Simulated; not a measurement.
**CaGe2: pressure against volume**

CaGe2, R-3m, a = 4.013 Å, c = 15.786 Å. The structure is a Materials Project entry; whether it is the stable form wasn't checked. The program: PBE, PAW, 420 eV, Γ-centred 12×12×12 mesh on 3 atoms, Gaussian smearing 0.10 eV; no spin polarisation. Shape and atoms are relaxed at each volume; pressure is positive in compression.

| V (Å³/atom) | P (GPa) |
| --- | --- |
| 21.522 | ? |
| 22.256 | 5.80 |
| 22.990 | 3.55 |
| 23.723 | 1.63 |
| 24.457 | -0.01 |
| 25.191 | -1.36 |
| 25.924 | -2.54 |
| 26.903 | -3.84 |

Question: Take V0 = 24.457 Å³/atom, count pressures from its P0 = -0.01 GPa, fit the third-order Birch–Murnaghan form to the other rows, and predict the missing pressure.

Answer: With the Eulerian strain f = ½[(V0/V)^(2/3) − 1] and y = (P − P0)/[3f(1 + 2f)^(5/2)], the form is the line y = B0 + 1.5 B0 (B0′ − 4) f. Rows (f, y): 0.03244, 51.0; 0.02105, 50.9; 0.01026, 50.6; -0.00976, 48.4; -0.01905, 48.8; -0.03079, 48.6. Means f = 0.0006917, y = 49.717; Σ(Δf)² = 0.003004, ΣΔfΔy = 0.1403; the slope is their ratio. y = 49.68 + 46.70 f GPa, so B0 = 49.7 GPa and B0′ = 4 + 2 × (46.70)/(3 × 49.68) = 4.63. At V = 21.522, f = 0.04448, y = 51.76 and P = 8.54 GPa. The run gave 8.45 GPa, so the fit is 0.09 GPa too high, a small miss on the scale of the series.

Wall-clock times with 3 atoms in the input, where recorded: PBE fixed-volume relaxation (7 runs), 58 to 72 s each; PBE cell relaxation, 89 s. They ran on one thread of Arm Neoverse V1. The times give a sense of scale, and aren't a controlled comparison. The hosts were shared, and the program was a development build.
